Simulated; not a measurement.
# Mo (Im-3m) in the unnamed code: further runs

Aim: see how the results for Mo move with the level of theory and the settings. Levels: HSE06, r2SCAN50, HF. Tasks: relaxation of cell and atoms, single point.

Program: the unnamed code. These are calculated values, not measurements. Logs are shortened: lines on timing, memory, paths and dates and some standing lists are left out, and cuts for length are marked.

## 1. The crystal as given

It takes space group Im-3m (No. 229, cubic). The conventional cell has a = 3.168 Å, b = 3.168 Å, c = 3.168 Å, α = 90.00°, β = 90.00°, γ = 90.00°. Mo (site symmetry m-3m) is surrounded by 8 Mo at 2.74 Å.

## 2. Relaxation of cell and atoms, HSE06

Contents of input.yaml:

```yaml
crystal:
  lattice:
    - [-1.5838089719, 1.5838089719, 1.5838089719]
    - [1.5838089719, -1.5838089719, 1.5838089719]
    - [1.5838089719, 1.5838089719, -1.5838089719]
  atoms:
    - { symbol: Mo, position: [0.0, 0.0, 0.0] }
hamiltonian:
  xc: hse06
  pseudopotentials: { kind: paw }
kpoints:
  mp_grid: { grid: [6, 6, 6] }
scf:
  occupations: { method: fermi_dirac, width: 0.05 }
output:
  forces: true
  stress: true
relax:
  f_tol: 0.01
  max_steps: 40
  cell: { stress_tol: 0.05 }
```

Potentials or basis: unnamed-code PAW.

On the command line:

```bash
$ dft run input.yaml --threads 2 --pin off --max-ram 5632MiB --backend cpu --events-out ev --progress --plain --runs-dir out
```

Log:

```text
Warning: RAYON_NUM_THREADS=2 ignored (pool sized by the plan → 2); use --threads N
Engine: dft, x86_64-unknown-linux-gnu
Pseudopotentials: kind: paw
Pseudopotential: Mo, paw, valence charge 14, recommended cutoff 420 eV (normal), Mo.paw
Functional definition: HSE06
  parameter a = 0.25
  parameter omega = 0.11/bohr
  exchange = pbe_x - a*pbe_x_sr(omega) + a*exact_x_sr(omega)
  correlation = pbe_c
Crystal: 1 atoms, lattice volume = 15.892 Å³
Basis set: ecut = 420 eV, 321 PW (Γ), exchange–correlation on 40×40×40 points (8 copies of the dense FFT grid, shifted against one another)
Bands: 11, of which v1, the nominal top of the filled ones, is band 7 counted from 1 (6 counted from 0)
Symmetry: 48 space group operations
Space group: Im-3m (ITA 229), of the structure as read, at distance tolerance 2.5e-5 Å
k-points: 16 of 216
Non-local potential: Mo, projectors of the file, l = 0: 3, l = 1: 2, l = 2: 2, l = 3: 1
PAW form: soft (Blöchl's): semilocal exchange-correlation on the pseudo side does not see the compensation charge
PAW frozen core: Mo, regenerated for the run's functional, and the local potential with it (the file was generated under x = pbe(κ = 0.804, μ = 0.2195149727645171), c = pbe(β = 0.06672455060314922))
PAW one-centre angular grid: Mo, 590 points (default); XC on 64 Gauss nodes
Initial density: superposition of atomic densities (neutral atoms: chi_scale 0, normalization atom), corrected by the library's trained network
Initial wavefunctions: pseudopotential atomic-orbital guess
Functional: x = pbe(κ = 0.804, μ = 0.2195149727645171), c = pbe(β = 0.06672455060314922), warm-up for x = pbe(κ = 0.804, μ = 0.2195149727645171) + 0.25 (exact − pbe) at short range (hse, ω = 0.20786987370883472 Å⁻¹), c = pbe(β = 0.06672455060314922); HSE06 as pw.x's `hse` composes it (authors' and Libxc's form: `xc: wpbeh`)
SCF iter   1: F=—  HF=-4956.087083 eV  |F-HF|=—  |Δ(HF+E_count)|=         —  Δρ=3.90e-3  dr2=2.00e-3  ethr=1.77e-3  ⟨swp⟩=6.6  Hψ=673  notcnv=0
preconditioner: auto → none  [insulator: Δε(μ)=0.425 eV  Ē_g=8.227 eV  σ=0.050 eV  W_gap=0.97  n_scr=0 (ndim 8)  ℏωp=22.8 eV  f_vac=0.000  D(μ)=0.09/eV (n_scr^D=0)]
iter 2 solved again at ethr=9.62e-7 eV; its pass at ethr=1.43e-5 eV (dr2=1.35e-4 eV) is discarded
SCF iter   2: F=—  HF=-4956.086643 eV  |F-HF|=—  |Δ(HF+E_count)|=   4.40e-4  Δρ=1.45e-3  dr2=1.36e-4  ethr=9.62e-7  ⟨swp⟩=2.0  Hψ=694  notcnv=0
SCF iter   3: F=—  HF=-4956.086656 eV  |F-HF|=—  |Δ(HF+E_count)|=   1.32e-5  Δρ=5.40e-4  dr2=1.92e-5  ethr=9.62e-7  ⟨swp⟩=2.0  Hψ=290  notcnv=0
SCF iter   4: F=—  HF=-4956.086661 eV  |F-HF|=—  |Δ(HF+E_count)|=   4.42e-6  Δρ=3.65e-5  dr2=6.17e-8  ethr=1.37e-7  ⟨swp⟩=2.0  Hψ=290  notcnv=0
SCF iter   5: F=—  HF=-4956.086661 eV  |F-HF|=—  |Δ(HF+E_count)|=   3.74e-8  Δρ=6.61e-6  dr2=4.08e-9  ethr=4.41e-10  ⟨swp⟩=3.1  Hψ=349  notcnv=0
SCF iter   6: F=—  HF=-4956.086661 eV  |F-HF|=—  |Δ(HF+E_count)|=   1.61e-9  Δρ=9.67e-7  dr2=9.05e-11  ethr=2.91e-11  ⟨swp⟩=3.0  Hψ=332  notcnv=0
SCF iter   7: F=-4956.086661 eV  HF=-4956.086661 eV  |F-HF|=1.82e-12  |Δ(HF+E_count)|=  2.18e-11  Δρ=1.35e-7  dr2=1.05e-12  ethr=1.00e-12  ⟨swp⟩=3.0  Hψ=400  notcnv=0
SCF 1 converged in 7 iterations: F = -4956.086661 eV  dr2 = 1.05e-12
Initial density: handed on by an earlier stage of this run
Initial wavefunctions: those handed on with the density
Functional: x = pbe(κ = 0.804, μ = 0.2195149727645171) + 0.25 (exact − pbe) at short range (hse, ω = 0.20786987370883472 Å⁻¹), c = pbe(β = 0.06672455060314922); HSE06 as pw.x's `hse` composes it (authors' and Libxc's form: `xc: wpbeh`)
[... 136 lines left out ...]
Exchange kernel: α = 0.2500, screened, ω = 0.2079 Å⁻¹, Wigner–Seitz truncation, v(0) = 1032.3299 eV·Å³, q-mesh 6×6×6, nearest image of the exchange supercell L = 16.27 Å, pair-density grid 12×12×12, without the augmentation charges, whose exchange is taken in its separable form by FFT convolution over the k-point mesh (sized by the pseudopotential files, 15×15×15 at the most), smooth part of the exact exchange by density-matrix convolution
Frozen-core exchange: fock
SCF iter   1: F=—  HF=-4958.015840 eV  |F-HF|=—  |Δ(HF+E_count)|=         —  Δρ=2.42e-6  dr2=3.41e-10  ethr=6.52e-11  ⟨swp⟩=4.9  Hψ=500  notcnv=0
SCF iter   2: F=-4958.015840 eV  HF=-4958.015840 eV  |F-HF|=9.09e-13  |Δ(HF+E_count)|=  1.36e-10  Δρ=1.14e-7  dr2=7.59e-12  ethr=2.08e-12  ⟨swp⟩=3.0  Hψ=366  notcnv=0
SCF 15 converged in 2 iterations: F = -4958.015840 eV  dr2 = 7.59e-12
  Residual-converged pass: ⟨swp⟩=3.9  Hψ=443  notcnv=0  max |occ|·‖R‖ = 9.2e-9 eV (tolerance 1.0e-8 eV)  dr2=7.59e-12  dr2_onsite=3.14e-13  max |Δocc| = 1.8e-15
hybrid outer 3: dexx = +6.564e-11 eV, tail = 1.77e-11 eV, Δε = 4.25e-5 eV (about 3.97e-6 eV left of the loop's levels), ΔF = 2.29e-30 eV/Å (tail 9.86e-31)
relax step   4: F+E_penalty+E_count = -4958.01584033 eV  Δ(F+E_penalty+E_count) = -3.024e-4 eV  max|allowed force component| = 0.000e0 eV/Å  Δτ_max = 0.0000 Å  P = +0.010 GPa  Ω = 15.341 Å³  energy of the carried Pulay correction = +1.123e-4 eV  (12 SCF iters, accepted)
Exchange kernel: α = 0.2500, screened, ω = 0.2079 Å⁻¹, Wigner–Seitz truncation, v(0) = 1032.3299 eV·Å³, q-mesh 6×6×6, nearest image of the exchange supercell L = 16.27 Å, pair-density grid 12×12×12, without the augmentation charges, whose exchange is taken in its separable form by FFT convolution over the k-point mesh (sized by the pseudopotential files, 15×15×15 at the most), smooth part of the exact exchange by density-matrix convolution
Frozen-core exchange: fock
iter 1 solved again at ethr=7.29e-10 eV; its pass at ethr=1.00e-1 eV (dr2=1.02e-7 eV) is discarded
SCF iter   1: F=—  HF=-4958.015692 eV  |F-HF|=—  |Δ(HF+E_count)|=         —  Δρ=8.12e-5  dr2=1.56e-7  ethr=7.29e-10  ⟨swp⟩=12.9  Hψ=1239  notcnv=0
preconditioner: auto → none  [insulator: Δε(μ)=0.756 eV  Ē_g=10.706 eV  σ=0.050 eV  W_gap=1.00  n_scr=0 (ndim 8)  ℏωp=23.2 eV  f_vac=0.000  D(μ)=0.00/eV (n_scr^D=0)]
SCF iter   2: F=—  HF=-4958.015692 eV  |F-HF|=—  |Δ(HF+E_count)|=   3.92e-9  Δρ=3.87e-5  dr2=2.91e-8  ethr=7.29e-10  ⟨swp⟩=2.3  Hψ=294  notcnv=0
iter 3 solved again at ethr=3.44e-12 eV; its pass at ethr=2.07e-10 eV (dr2=4.82e-10 eV) is discarded
SCF iter   3: F=—  HF=-4958.015692 eV  |F-HF|=—  |Δ(HF+E_count)|=   6.57e-9  Δρ=2.72e-6  dr2=4.73e-10  ethr=3.44e-12  ⟨swp⟩=2.2  Hψ=597  notcnv=0
SCF iter   4: F=—  HF=-4958.015692 eV  |F-HF|=—  |Δ(HF+E_count)|=  3.64e-12  Δρ=8.83e-7  dr2=3.88e-11  ethr=3.30e-12  ⟨swp⟩=3.0  Hψ=369  notcnv=0
SCF iter   5: F=—  HF=-4958.015692 eV  |F-HF|=—  |Δ(HF+E_count)|=  1.27e-11  Δρ=1.74e-7  dr2=4.76e-11  ethr=1.00e-12  ⟨swp⟩=2.0  Hψ=289  notcnv=0
SCF iter   6: F=-4958.015692 eV  HF=-4958.015692 eV  |F-HF|=4.55e-12  |Δ(HF+E_count)|=  6.58e-10  Δρ=3.58e-7  dr2=8.21e-12  ethr=1.00e-12  ⟨swp⟩=4.2  Hψ=495  notcnv=0
SCF 16 converged in 6 iterations: F = -4958.015692 eV  dr2 = 8.21e-12
hybrid outer 1: dexx = +2.783e-9 eV, tail = 1.12e-10 eV
Exchange kernel: α = 0.2500, screened, ω = 0.2079 Å⁻¹, Wigner–Seitz truncation, v(0) = 1032.3299 eV·Å³, q-mesh 6×6×6, nearest image of the exchange supercell L = 16.27 Å, pair-density grid 12×12×12, without the augmentation charges, whose exchange is taken in its separable form by FFT convolution over the k-point mesh (sized by the pseudopotential files, 15×15×15 at the most), smooth part of the exact exchange by density-matrix convolution
Frozen-core exchange: fock
SCF iter   1: F=—  HF=-4958.015692 eV  |F-HF|=—  |Δ(HF+E_count)|=         —  Δρ=3.15e-7  dr2=1.01e-11  ethr=3.99e-12  ⟨swp⟩=11.4  Hψ=779  notcnv=0
SCF iter   2: F=-4958.015692 eV  HF=-4958.015692 eV  |F-HF|=9.09e-13  |Δ(HF+E_count)|=  2.73e-12  Δρ=1.00e-7  dr2=3.79e-13  ethr=1.00e-12  ⟨swp⟩=2.0  Hψ=289  notcnv=0
SCF 17 converged in 2 iterations: F = -4958.015692 eV  dr2 = 3.79e-13
  Residual-converged pass: ⟨swp⟩=3.7  Hψ=411  notcnv=0  max |occ|·‖R‖ = 9.7e-9 eV (tolerance 1.0e-8 eV)  dr2=3.69e-13  dr2_onsite=4.39e-14  max |Δocc| = 4.4e-16
hybrid outer 2: dexx = +2.814e-12 eV, tail = 9.39e-13 eV, Δε = 6.69e-6 eV (about 6.11e-7 eV left of the loop's levels)
relax step   5: F+E_penalty+E_count = -4958.01569187 eV  Δ(F+E_penalty+E_count) = +1.485e-4 eV  max|allowed force component| = 0.000e0 eV/Å  Δτ_max = 0.0000 Å  P = +0.015 GPa  Ω = 15.341 Å³  stress off target by 1.50e-2 GPa  SCF on the basis re-selected at this cell (its energy is not comparable with the rows above)  (8 SCF iters)
basis re-selected at this cell: Δ(F+E_penalty+E_count) = +1.485e-4 eV, ΔP = +0.005 GPa vs the last step (what re-selecting the basis moved, of the pressure what is left beyond the Pulay correction that the steps carried, after the strain that the cell walked since its last selection, with what the two solves' SCF thresholds leave and, on support functions, any second-order correction that the steps lacked; it is no measure of the basis error at this ecutwfc). This SCF's stress stands 1.50e-2 GPa from its target on what of the cell is left free (relax.cell.stress_tol is 5.00e-2 GPa) and its largest allowed force component is 0.00e0 eV/Å (relax.f_tol is 1.00e-2 eV/Å): within both
hybrid SCF converged: 2 outer / 8 inner (+0 warm-up), last move |dexx| = 2.81e-12 eV, tail = 9.39e-13 eV
Stability not checked: this state was not tested for a lower state beside it, because the functional holds exact exchange (a hybrid, or Hartree-Fock), whose exchange loop this test does not read (fock_operator; see scf.lower_state_search)
Free energy (F): -4958.015692 eV
Frozen-core exchange: fock
Harris-Foulkes:  -4958.015692 eV  (|F-HF|=9.09e-13)
Internal energy: -4958.015619 eV  (E = F + TS)
E sigma→0 (E₀):  -4958.015655 eV
Entropy (-TS):   -0.000073 eV (-0.073 meV/atom)
Fermi energy:    21.422064 eV
--- Per-component energies (eV) ---
  E_band       = -78.215829
  E_kinetic    = 440.529897
  E_local      = -763.996261  (includes V_loc(G=0)·N_el)
  E_nonlocal   = 140.734333
  E_hartree    = 251.864797
  E_xc         = -147.301087
  E_vxc        = -182.245889  (∫ρ·V_xc dr)
  E_exx        = -41.781869  (= α·E_x^exact, valence–valence)
  E_paw        = -3197.203092  (= ΣΔE_a)
  E_vpaw       = -133.403812  (= ΣTr[D̂ρ^β])
  E_aug_tail   = 0.000046  (compensation charges beyond the density's cutoff)
  E_ewald      = -1640.423138
  E_core_change = -0.439245  (= ΣΔE_core)
  E_smearing   = -0.000073  (= −TS)
  E_closure    = -0.000000  (closes the sum)
  Σ components = -4958.015692   (vs F -4958.015692, Δ=0.00e0)
--- Forces (eV/Å), atoms counted from 1 ---
  atom   1  Mo     0.00000000    -0.00000000     0.00000000
  max |Σ_I F_I| component: 1.71e-30 eV/Å
--- Stress (GPa, compression-positive) ---
        0.014950       0.000000       0.000000
        0.000000       0.014950       0.000000
       -0.000000       0.000000       0.014950
  P = ⅓ Tr σ = 0.0150 GPa (0.150 kbar)
--- Band table (eV; the first three rows and the last of 16) ---
  k-point 0: bands = ["-44.0242", "-15.7035", "-15.7035", "-15.7035", "13.0067", "19.6639", "19.6639", "19.6639", "23.9028", "23.9028"]
  k-point 1: bands = ["-43.9448", "-16.1532", "-15.8391", "-15.7023", "14.2691", "18.9641", "19.5095", "21.0594", "23.1444", "23.9148"]
  k-point 2: bands = ["-43.7832", "-16.9990", "-16.1000", "-15.7008", "15.5069", "17.7982", "20.4778", "23.5327", "24.2298", "24.5178"]
  k-point 15: bands = ["-43.4755", "-16.8318", "-16.8318", "-16.8318", "15.1343", "15.1343", "26.1927", "26.1927", "26.1927", "31.3749"]
  guard bands above this table: 1 of the run's 11 bands, where the rule asks 2: the bands that hold charge and the lowest empty level above them stay in the table. The solve was not asked for them (output.publish_guard_bands: true or output.eigenvalues: true publishes all)
--- Relaxed structure (4 steps of the walk, 3 accepted, 1 SCFs on fresh bases) ---
  F+E_penalty+E_count = -4958.01569187 eV   max|allowed force component| = 0.000e0 eV/Å   (the final SCF, on the basis selected at the relaxed cell)
  cell:  # Å, volume = 15.3414 Å³
    - [-1.5653155838741384, 1.5653155838741384, 1.5653155838741384]
    - [1.5653155838741384, -1.5653155838741384, 1.5653155838741384]
    - [1.5653155838741384, 1.5653155838741384, -1.5653155838741384]
  atoms:
    - { symbol: Mo, position: [0.0, 0.0, 0.0] }
```

Run time: 32 s. Hardware: 2 threads of Intel Xeon at 2.70GHz, shared host; peak memory 0.58 GiB.

Results:

```yaml
Free_energy: -4958.0157 eV
Relaxed_volume: 15.34 Å³/atom
Relaxed_cell: a = 2.711 Å, b = 2.711 Å, c = 2.711 Å, α = 109.47°, β = 109.47°, γ = 109.47°
Space_group_after_relaxing_to_0.05_Å: Im-3m (No. 229)
Energy_gained_by_relaxing: 17.1 meV/atom
Ionic_steps: 4
Pressure_after_relaxing: 0.0 GPa
Band_gap_on_the_k_mesh: none (metal or under the smearing width)
```

Step by step:
```
step  energy change (eV)  largest force (eV/Å)  volume (Å³)
   1              0.0000                0.0000        15.89
   2             -0.0169                0.0000        15.41
   3             -0.0172                0.0000        15.34
   4             -0.0171                0.0000        15.34
```

Final structure:
```cif
data_structure
_symmetry_space_group_name_H-M 'P 1'
_symmetry_Int_Tables_number 1
_cell_length_a 2.7112
_cell_length_b 2.7112
_cell_length_c 2.7112
_cell_angle_alpha 109.471
_cell_angle_beta 109.471
_cell_angle_gamma 109.471
_cell_volume 15.34
loop_
_atom_site_label
_atom_site_type_symbol
_atom_site_fract_x
_atom_site_fract_y
_atom_site_fract_z
_atom_site_occupancy
Mo1 Mo 0.00000 0.00000 0.00000 1
```

Caveat: the k mesh is coarse (spacing up to 0.47 Å⁻¹), so the values aren't converged, least of all with exact exchange; the plane-wave basis is chosen anew once the cell has moved, so the energies of steps on either side of that aren't comparable; the PAW data sets come from PBE, with cores solved anew for the run's functional, which leaves a small shift of forces and pressure.

## 3. Single point, r2SCAN50

Edit input.yaml of step 2 so:

```diff
@@ -8,3 +8,3 @@
 hamiltonian:
-  xc: hse06
+  xc: r2scan50
   pseudopotentials: { kind: paw }
@@ -17,5 +17,2 @@
   stress: true
-relax:
-  f_tol: 0.01
-  max_steps: 40
-  cell: { stress_tol: 0.05 }
+  eigenvalues: true
```

Potentials or basis: unnamed-code PAW.

On the command line:

```bash
$ dft run input.yaml --threads 2 --pin off --max-ram 5632MiB --backend cpu --events-out ev --progress --plain --runs-dir out
```

It took 11 s on 2 threads of Intel Xeon at 2.70GHz, shared host; peak memory 0.67 GiB.

The run converged. Its results:

| Property | Result |
| --- | --- |
| Free energy | -4965.3274 eV |
| Pressure | -16.1 GPa |

Levels at points of the mesh, in eV from the Fermi level:
| k point | band 4 | band 5 | band 6 | band 7 | band 8 | band 9 | band 10 | band 11 |
| --- | --- | --- | --- | --- | --- | --- | --- | --- |
| (0.00, 0.00, 0.00) | -41.35 | -10.87 | -3.24 | -3.24 | -3.24 | 3.94 | 3.94 | 17.13 |
| (0.00, 0.00, -0.50) | -41.32 | -8.14 | -5.83 | 1.12 | 3.77 | 4.52 | 6.57 | 14.12 |
| (-0.50, -0.50, -0.50) | -42.50 | -7.77 | -7.77 | 5.83 | 5.83 | 5.83 | 10.95 | 10.95 |

Caveat: the k mesh is coarse (spacing up to 0.47 Å⁻¹), so the values aren't converged, least of all with exact exchange; so large a pressure means that the cell lies far from this level's equilibrium, or that cutoff or potentials fall short; the PAW data sets come from PBE, with cores solved anew for the run's functional, which leaves a small shift of forces and pressure; the thresholds are loose for stress.

[end of part 1 of 2]
